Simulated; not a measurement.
# SiO2 (Ama2): a series of runs, part 2 of 3

Earlier steps stand in the parts before.

## Step 3: Relaxation of cell and atoms, PBEsol+D3(BJ)

Input file input.yaml:

```yaml
crystal:
  lattice:
    - [8.27706003, 0.0, 0.0]
    - [0.0, 4.40433797, 2.4810154021]
    - [0.0, -4.40433797, 2.4810154021]
  atoms:
    - { symbol: Si, position: [0.06267094, 0.65976343, 0.33132652] }
    - { symbol: Si, position: [0.56267094, 0.33132652, 0.65976343] }
    - { symbol: Si, position: [0.43732906, 0.65976343, 0.33132652] }
    - { symbol: Si, position: [0.93732906, 0.33132652, 0.65976343] }
    - { symbol: O, position: [0.95668027, 0.96807212, 0.53467447] }
    - { symbol: O, position: [0.5, 0.39658322, 0.39658322] }
    - { symbol: O, position: [0.04331973, 0.53467447, 0.96807212] }
    - { symbol: O, position: [0.75, 0.42638748, 0.73876801] }
    - { symbol: O, position: [0.45668027, 0.53467447, 0.96807212] }
    - { symbol: O, position: [0.25, 0.73876801, 0.42638748] }
    - { symbol: O, position: [0.54331973, 0.96807212, 0.53467447] }
    - { symbol: O, position: [0.0, 0.39658322, 0.39658322] }
hamiltonian:
  xc: pbesol
  pseudopotentials: { kind: paw }
  dispersion: d3bj
kpoints:
  mp_grid: { grid: [4, 6, 6] }
scf:
  occupations: { method: fermi_dirac, width: 0.05 }
output:
  forces: true
  stress: true
  eigenvalues: true
  write_density: true
  write_potential: true
  elf: true
  volumetric_format: npy
relax:
  f_tol: 0.01
  max_steps: 40
  cell: { stress_tol: 0.05 }
```

Potentials or basis: built-in PAW.

Launch:

```console
$ dft run input.yaml --threads 4 --pin off --max-ram 11264MiB --backend cpu --events-out ev --progress --plain --runs-dir out
```

The log of the run:

```text
Warning: RAYON_NUM_THREADS=4 ignored (pool sized by the plan → 4); use --threads N
Engine: dft, aarch64-unknown-linux-gnu
Pseudopotentials: kind: paw
Pseudopotential: Si, paw, valence charge 4, recommended cutoff 420 eV (normal), Si.paw
Pseudopotential: O, paw, valence charge 6, recommended cutoff 420 eV (normal), O.paw
Functional definition: PBEsol
  exchange = pbesol_x
  correlation = pbesol_c
Crystal: 12 atoms, lattice volume = 180.891 Å³
Basis set: ecut = 420 eV, 3541 PW (Γ), exchange–correlation on 120×72×72 points (8 copies of the dense FFT grid, shifted against one another)
Bands: 44, of which v1, the nominal top of the filled ones, is band 32 counted from 1 (31 counted from 0)
Symmetry: 4 space group operations
Space group: Ama2 (ITA 40), of the structure as read, at distance tolerance 5.7e-5 Å
k-points: 39 of 144 (time reversal used)
Non-local potential: Si, projectors of the file, l = 0: 2, l = 1: 2, l = 2: 2
Non-local potential: O, projectors of the file, l = 0: 2, l = 1: 2, l = 2: 1
PAW form: soft (Blöchl's): semilocal exchange-correlation on the pseudo side does not see the compensation charge
PAW frozen core: Si, regenerated for the run's functional, and the local potential with it (the file was generated under x = pbe(κ = 0.804, μ = 0.2195149727645171), c = pbe(β = 0.06672455060314922))
PAW frozen core: O, regenerated for the run's functional, and the local potential with it (the file was generated under x = pbe(κ = 0.804, μ = 0.2195149727645171), c = pbe(β = 0.06672455060314922))
PAW one-centre angular grid: Si, 110 points (default); XC on 64 Gauss nodes
PAW one-centre angular grid: O, 110 points (default); XC on 64 Gauss nodes
Initial density: superposition of atomic densities (neutral atoms: chi_scale 0, normalization atom), corrected by the library's trained network
Initial wavefunctions: pseudopotential atomic-orbital guess
Functional: x = pbesol(κ = 0.804, μ = 0.12345679012345678), c = pbesol(β = 0.046)
SCF iter   1: F=—  HF=-6987.603885 eV  |F-HF|=—  |Δ(HF+E_count)|=         —  Δρ=1.03e-2  dr2=1.44e-1  ethr=1.77e-3  ⟨swp⟩=7.2  Hψ=9245  notcnv=0  defer=50
preconditioner: auto → Resta (q_TF=auto, 2.294 Å⁻¹)  ε∞=2.8  [insulator: Δε(μ)=5.652 eV  Ē_g=16.510 eV  σ=0.050 eV  W_gap=1.00  n_scr=36 (ndim 8)  ℏωp=22.1 eV  f_vac=0.257  D(μ)=0.00/eV (n_scr^D=0)  ε∞_Penn≈2.8]
SCF iter   2: F=—  HF=-6987.564994 eV  |F-HF|=—  |Δ(HF+E_count)|=   3.89e-2  Δρ=1.46e-3  dr2=1.22e-3  ethr=2.24e-4  ⟨swp⟩=2.5  Hψ=3297  notcnv=0  defer=188
SCF iter   3: F=—  HF=-6987.565596 eV  |F-HF|=—  |Δ(HF+E_count)|=   6.02e-4  Δρ=5.83e-4  dr2=2.76e-4  ethr=1.90e-6  ⟨swp⟩=2.0  Hψ=2469  notcnv=0  defer=188
SCF iter   4: F=—  HF=-6987.566009 eV  |F-HF|=—  |Δ(HF+E_count)|=   4.12e-4  Δρ=7.68e-5  dr2=1.06e-5  ethr=4.31e-7  ⟨swp⟩=2.8  Hψ=2795  notcnv=0  defer=188
SCF iter   5: F=—  HF=-6987.566032 eV  |F-HF|=—  |Δ(HF+E_count)|=   2.33e-5  Δρ=3.65e-5  dr2=1.88e-6  ethr=1.65e-8  ⟨swp⟩=2.0  Hψ=2611  notcnv=0  defer=188
SCF iter   6: F=—  HF=-6987.566033 eV  |F-HF|=—  |Δ(HF+E_count)|=   8.34e-7  Δρ=9.61e-6  dr2=1.50e-7  ethr=2.94e-9  ⟨swp⟩=2.0  Hψ=2490  notcnv=0  defer=188
SCF iter   7: F=-6987.566033 eV  HF=-6987.566033 eV  |F-HF|=2.35e-8  |Δ(HF+E_count)|=   2.29e-7  Δρ=2.09e-6  dr2=1.10e-8  ethr=1.56e-10  ⟨swp⟩=17.5  Hψ=13466  notcnv=0
SCF 1 converged in 7 iterations: F = -6987.566033 eV  dr2 = 1.10e-8
relax step   1: F+E_penalty+E_count = -6987.56603301 eV  Δ(F+E_penalty+E_count) = +0.000e0 eV  max|allowed force component| = 1.449e-1 eV/Å  Δτ_max = 0.0000 Å  P = +1.176 GPa  Ω = 180.891 Å³  (7 SCF iters, dr2 threshold 1.00e-7 eV, accepted)
Crystal: 12 atoms, lattice volume = 181.276 Å³
Basis set: ecut = 420 eV, 3549 PW (Γ), exchange–correlation on 120×72×72 points (8 copies of the dense FFT grid, shifted against one another)
Initial density: handed on by an earlier stage of this run
Initial wavefunctions: those handed on with the density
[... 97 lines left out ...]
Fermi energy:    3.885749 eV
--- Per-component energies (eV) ---
  E_band       = -369.862151
  E_kinetic    = 1604.366990
  E_local      = -4595.910453  (includes V_loc(G=0)·N_el)
  E_nonlocal   = 484.452880
  E_hartree    = 1692.367227
  E_xc         = -806.318256
  E_vxc        = -941.389353  (∫ρ·V_xc dr)
  E_paw        = -3223.640784  (= ΣΔE_a)
  E_vpaw       = -306.137538  (= ΣTr[D̂ρ^β])
  E_aug_tail   = 0.020694  (compensation charges beyond the density's cutoff)
  E_ewald      = -2142.195887
  E_disp       = -1.141759  (pairwise vdW)
  E_core_change = 0.408546  (= ΣΔE_core)
  E_smearing   = -0.000000  (= −TS)
  E_closure    = -0.000000  (closes the sum)
  Σ components = -6987.590802   (vs F -6987.590802, Δ=0.00e0)
--- Forces (eV/Å), atoms counted from 1 ---
  atom   1  Si    -0.00072803     0.00048221    -0.00086862
  atom   2  Si    -0.00072803    -0.00048221    -0.00086862
  atom   3  Si     0.00072803     0.00048221    -0.00086862
  atom   4  Si     0.00072803    -0.00048221    -0.00086862
  atom   5  O      0.00033439     0.00027976     0.00025747
  atom   6  O      0.00000000     0.00000000     0.00060844
  atom   7  O     -0.00033439    -0.00027976     0.00025747
  atom   8  O     -0.00000000     0.00040663     0.00061218
  atom   9  O      0.00033439    -0.00027976     0.00025747
  atom  10  O     -0.00000000    -0.00040663     0.00061218
  atom  11  O     -0.00033439     0.00027976     0.00025747
  atom  12  O      0.00000000     0.00000000     0.00060844
  max |Σ_I F_I| component: 3.37e-6 eV/Å
--- Stress (GPa, compression-positive) ---
       -0.015572      -0.000000       0.000000
       -0.000000      -0.022597      -0.000000
        0.000000      -0.000000      -0.027899
  P = ⅓ Tr σ = -0.0220 GPa (-0.220 kbar)
--- Band table (eV; the first three rows and the last of 39) ---
  k-point 0: bands = ["-18.2545", "-17.8065", "-16.8034", "-16.1635", "-16.1613", "-16.1160", "-16.0869", "-16.0842", "-8.2146", "-7.1955", "-5.1296", "-4.6927", "-4.5478", "-4.4156", "-4.2672", "-4.0756", "-2.0108", "-1.8769", "-1.3544", "-1.2624", "-0.9349", "-0.7754", "-0.6966", "-0.6506", "-0.6258", "-0.6114", "-0.0006", "0.1238", "0.3266", "0.5141", "0.7690", "0.9151", "6.7170", "8.9978", "9.7773", "9.9322", "10.0574", "11.1174", "11.2492", "11.5993", "11.8167", "12.1515", "12.4597", "12.6533"]
  k-point 1: bands = ["-18.1780", "-17.7244", "-16.8943", "-16.2357", "-16.1717", "-16.1662", "-16.1006", "-16.0962", "-8.0324", "-7.0236", "-5.3816", "-4.7597", "-4.5132", "-4.3805", "-4.1547", "-3.9693", "-2.0647", "-1.8903", "-1.3667", "-1.3201", "-0.9900", "-0.9244", "-0.7734", "-0.6448", "-0.6176", "-0.4618", "-0.0628", "0.0898", "0.2808", "0.5455", "0.7041", "0.8788", "7.1112", "9.2963", "9.8798", "10.0432", "10.2007", "10.9592", "11.1559", "11.1694", "12.0591", "12.1181", "12.4578", "12.5283"]
  k-point 2: bands = ["-17.9741", "-17.5050", "-17.1354", "-16.5396", "-16.1816", "-16.1723", "-16.1201", "-16.1156", "-7.5788", "-6.6080", "-5.8999", "-4.9952", "-4.4191", "-4.2676", "-3.9463", "-3.8217", "-2.1577", "-1.9135", "-1.5115", "-1.4734", "-1.3408", "-0.9337", "-0.8510", "-0.5759", "-0.4988", "-0.3620", "-0.1747", "0.1828", "0.1899", "0.5370", "0.5395", "0.7927", "8.0624", "9.9480", "10.0398", "10.2604", "10.4349", "10.6717", "10.9976", "11.0243", "11.5740", "11.6967", "12.2923", "12.3855"]
  k-point 38: bands = ["-17.6509", "-17.6509", "-16.9523", "-16.9523", "-16.1646", "-16.1646", "-16.1621", "-16.1621", "-6.9439", "-6.9439", "-5.3329", "-5.3329", "-4.1600", "-4.1600", "-4.0357", "-4.0357", "-1.8793", "-1.8793", "-1.3971", "-1.3971", "-1.3795", "-1.3795", "-0.9267", "-0.9267", "-0.7302", "-0.7302", "-0.1280", "-0.1280", "0.4446", "0.4446", "0.6715", "0.6715", "9.3253", "9.3253", "9.8892", "9.8892", "10.4019", "10.4019", "11.0565", "11.0565", "11.8298", "11.8298", "12.5325", "12.5325"]
--- Relaxed structure (7 steps of the walk, 7 accepted, 2 SCFs on fresh bases) ---
  F+E_penalty+E_count = -6987.59080162 eV   max|allowed force component| = 8.683e-4 eV/Å   (the final SCF, on the basis selected at the relaxed cell)
  cell:  # Å, volume = 176.0107 Å³
    - [8.232772925267694, 3.0653056807982442e-33, 2.81867189038919e-34]
    - [1.715580047200479e-33, 4.3595937030490335, 2.4519798549254777]
    - [-1.546602938222766e-33, -4.3595937030490335, 2.4519798549254777]
  atoms:
    - { symbol: Si, position: [0.06282971598631903, 0.6592532034461418, 0.33163265570331146] }
    - { symbol: Si, position: [0.5628297159863191, 0.33163265570331146, 0.6592532034461418] }
    - { symbol: Si, position: [0.4371702840136809, 0.6592532034461418, 0.33163265570331146] }
    - { symbol: Si, position: [0.9371702840136809, 0.33163265570331146, 0.6592532034461418] }
    - { symbol: O, position: [0.9512686988297212, 0.9645258578033092, 0.5435028933815215] }
    - { symbol: O, position: [0.5, 0.38002823796736107, 0.38002823796736107] }
    - { symbol: O, position: [0.04873130117027881, 0.5435028933815215, 0.9645258578033092] }
    - { symbol: O, position: [0.7499999999999999, 0.44010529489330225, 0.748004018503406] }
    - { symbol: O, position: [0.45126869882972115, 0.5435028933815215, 0.9645258578033092] }
    - { symbol: O, position: [0.25, 0.748004018503406, 0.44010529489330225] }
    - { symbol: O, position: [0.5487313011702787, 0.9645258578033092, 0.5435028933815215] }
    - { symbol: O, position: [2.183146690080456e-21, 0.38002823796736107, 0.38002823796736107] }
```

Run time: 70 s. Hardware: 4 threads of Arm Neoverse V2, shared host; peak memory 0.62 GiB.

Results:

| Quantity | Value |
| --- | --- |
| Free energy | -6987.5908 eV |
| Relaxed volume | 14.67 Å³/atom |
| Relaxed cell | a = 8.233 Å, b = 5.002 Å, c = 5.002 Å, α = 121.29°, β = 90.00°, γ = 90.00° |
| Space group after relaxing (to 0.05 Å) | Ama2 (No. 40) |
| Energy gained by relaxing | 2.1 meV/atom |
| Ionic steps | 9 |
| Pressure after relaxing | 0.0 GPa |
| Band gap on the k mesh | 5.80 eV, direct |

The path:
| step | energy change (eV) | largest force (eV/Å) | volume (Å³) |
| --- | --- | --- | --- |
| 1 | 0.0000 | 0.1486 | 180.89 |
| 2 | -0.0032 | 0.1108 | 181.28 |
| 3 | -0.0078 | 0.0419 | 181.57 |
| 4 | -0.0263 | 0.0218 | 178.98 |
| 5 | -0.0354 | 0.0059 | 177.15 |
| 6 | -0.0239 | 0.0059 | 177.15 |
| 7 | -0.0292 | 0.0625 | 175.63 |
| 8 | -0.0285 | 0.0013 | 176.01 |
| 9 | -0.0248 | 0.0012 | 176.01 |

Final structure:
```
CELL_PARAMETERS angstrom
8.23277 0.00000 0.00000
0.00000 4.35959 2.45198
0.00000 -4.35959 2.45198
ATOMIC_POSITIONS crystal
Si 0.06283 0.65925 0.33163
Si 0.56283 0.33163 0.65925
Si 0.43717 0.65925 0.33163
Si 0.93717 0.33163 0.65925
O 0.95127 0.96453 0.54350
O 0.50000 0.38003 0.38003
O 0.04873 0.54350 0.96453
O 0.75000 0.44011 0.74800
O 0.45127 0.54350 0.96453
O 0.25000 0.74800 0.44011
O 0.54873 0.96453 0.54350
O 0.00000 0.38003 0.38003
```

Caveat: the plane-wave basis is chosen anew once the cell has moved, so the energies of steps on either side of that aren't comparable; the pressure holds a Pulay correction of +0.6 GPa for the finite cutoff; the PAW data sets come from PBE, with cores solved anew for the run's functional, which leaves a small shift of forces and pressure. A k mesh can miss the band edges.

## Step 4: Relaxation of cell and atoms, PBEsol+D3(BJ)-ATM

input.yaml, as its differences from that of step 3:

```diff
@@ -21,3 +21,3 @@
   pseudopotentials: { kind: paw }
-  dispersion: d3bj
+  dispersion: d3bjatm
 kpoints:
@@ -30,6 +30,2 @@
   eigenvalues: true
-  write_density: true
-  write_potential: true
-  elf: true
-  volumetric_format: npy
 relax:
```

Potentials or basis: built-in PAW.

Launch:

```console
$ dft run input.yaml --threads 4 --pin off --max-ram 11264MiB --backend cpu --events-out ev --progress --plain --runs-dir out
```

The log of the run:

```text
Warning: RAYON_NUM_THREADS=4 ignored (pool sized by the plan → 4); use --threads N
Engine: dft, aarch64-unknown-linux-gnu
Pseudopotentials: kind: paw
Pseudopotential: Si, paw, valence charge 4, recommended cutoff 420 eV (normal), Si.paw
Pseudopotential: O, paw, valence charge 6, recommended cutoff 420 eV (normal), O.paw
Functional definition: PBEsol
  exchange = pbesol_x
  correlation = pbesol_c
Crystal: 12 atoms, lattice volume = 180.891 Å³
Basis set: ecut = 420 eV, 3541 PW (Γ), exchange–correlation on 120×72×72 points (8 copies of the dense FFT grid, shifted against one another)
Bands: 44, of which v1, the nominal top of the filled ones, is band 32 counted from 1 (31 counted from 0)
Symmetry: 4 space group operations
[... 186 lines left out ...]
  k-point 2: bands = ["-18.0045", "-17.5369", "-17.1680", "-16.5738", "-16.2139", "-16.2049", "-16.1539", "-16.1497", "-7.6272", "-6.6530", "-5.9410", "-5.0335", "-4.4560", "-4.3086", "-3.9886", "-3.8673", "-2.1834", "-1.9409", "-1.5450", "-1.5054", "-1.3757", "-0.9696", "-0.8908", "-0.6160", "-0.5318", "-0.3977", "-0.2117", "0.1430", "0.1632", "0.5062", "0.5071", "0.7644", "8.0183", "9.9028", "9.9973", "10.2127", "10.3907", "10.6313", "10.9602", "10.9741", "11.5279", "11.6601", "12.2417", "12.3428"]
  k-point 38: bands = ["-17.6829", "-17.6829", "-16.9849", "-16.9849", "-16.1978", "-16.1978", "-16.1950", "-16.1950", "-6.9891", "-6.9891", "-5.3781", "-5.3781", "-4.2011", "-4.2011", "-4.0780", "-4.0780", "-1.9103", "-1.9103", "-1.4285", "-1.4285", "-1.4106", "-1.4106", "-0.9637", "-0.9637", "-0.7639", "-0.7639", "-0.1573", "-0.1573", "0.4084", "0.4084", "0.6374", "0.6374", "9.2820", "9.2820", "9.8412", "9.8412", "10.3831", "10.3831", "11.0433", "11.0433", "11.7718", "11.7718", "12.4791", "12.4791"]
--- Relaxed structure (8 steps of the walk, 7 accepted, 3 SCFs on fresh bases) ---
  F+E_penalty+E_count = -6987.52748418 eV   max|allowed force component| = 4.361e-4 eV/Å   (the final SCF, on the basis selected at the relaxed cell)
  cell:  # Å, volume = 176.7849 Å³
    - [8.241733415565161, 2.672233077333814e-33, 8.45601567116757e-34]
    - [1.6753977945050417e-33, 4.365137282300259, 2.4569636224760565]
    - [-1.1684664675719034e-33, -4.365137282300259, 2.4569636224760565]
  atoms:
    - { symbol: Si, position: [0.06280792448824121, 0.6593382910685878, 0.33154641372165283] }
    - { symbol: Si, position: [0.5628079244882412, 0.33154641372165283, 0.6593382910685878] }
    - { symbol: Si, position: [0.43719207551175887, 0.6593382910685878, 0.33154641372165283] }
    - { symbol: Si, position: [0.937192075511759, 0.33154641372165283, 0.6593382910685878] }
    - { symbol: O, position: [0.9518810186757922, 0.9648796685607148, 0.5427585945015498] }
    - { symbol: O, position: [0.5, 0.38169888635749527, 0.38169888635749527] }
    - { symbol: O, position: [0.048118981324208006, 0.5427585945015498, 0.9648796685607148] }
    - { symbol: O, position: [0.7500000000000001, 0.43846168606988767, 0.7470896155101109] }
    - { symbol: O, position: [0.4518810186757921, 0.5427585945015498, 0.9648796685607148] }
    - { symbol: O, position: [0.25, 0.7470896155101108, 0.43846168606988756] }
    - { symbol: O, position: [0.548118981324208, 0.9648796685607148, 0.5427585945015498] }
    - { symbol: O, position: [8.732586760321824e-21, 0.38169888635749527, 0.38169888635749527] }
```

Wall time 78 s (4 threads of Arm Neoverse V2, shared host); peak memory 0.62 GiB.

What came out:

* Free energy: -6987.5275 eV
* Relaxed volume: 14.73 Å³/atom
* Relaxed cell: a = 8.242 Å, b = 5.009 Å, c = 5.009 Å, α = 121.25°, β = 90.00°, γ = 90.00°
* Space group after relaxing (to 0.05 Å): Ama2 (No. 40)
* Energy gained by relaxing: 1.8 meV/atom
* Ionic steps: 10
* Pressure after relaxing: 0.0 GPa
* Band gap on the k mesh: 5.79 eV, direct

The path:
```
step  energy change (eV)  largest force (eV/Å)  volume (Å³)
   1              0.0000                0.1488       180.89
   2             -0.0033                0.1077       181.36
   3             -0.0064                0.0423       181.80
   4             -0.0210                0.0233       179.74
   5             -0.0305                0.0055       177.84
   6             -0.0210                0.0054       177.84
   7             -0.0238                0.0016       177.15
   8             -0.0214                0.0016       177.15
   9             -0.0228                0.0004       176.78
  10             -0.0216                0.0004       176.78
```

Final structure:
```xyz
12
Lattice="8.2417 0.0000 0.0000 0.0000 4.3651 2.4570 0.0000 -4.3651 2.4570" Properties=species:S:1:pos:R:3 pbc="T T T"
Si    0.5176    1.4309    2.4346
Si    4.6385   -1.4309    2.4346
Si    3.6032    1.4309    2.4346
Si    7.7241   -1.4309    2.4346
O     7.8451    1.8426    3.7042
O     4.1209    0.0000    1.8756
O     0.3966   -1.8426    3.7042
O     6.1813   -1.3472    2.9129
O     3.7243   -1.8426    3.7042
O     2.0604    1.3472    2.9129
O     4.5175    1.8426    3.7042
O     0.0000    0.0000    1.8756
```

Caveat: the plane-wave basis is chosen anew once the cell has moved, so the energies of steps on either side of that aren't comparable; the pressure holds a Pulay correction of +0.6 GPa for the finite cutoff; the PAW data sets come from PBE, with cores solved anew for the run's functional, which leaves a small shift of forces and pressure.

(Continued in part 3 of 3.)
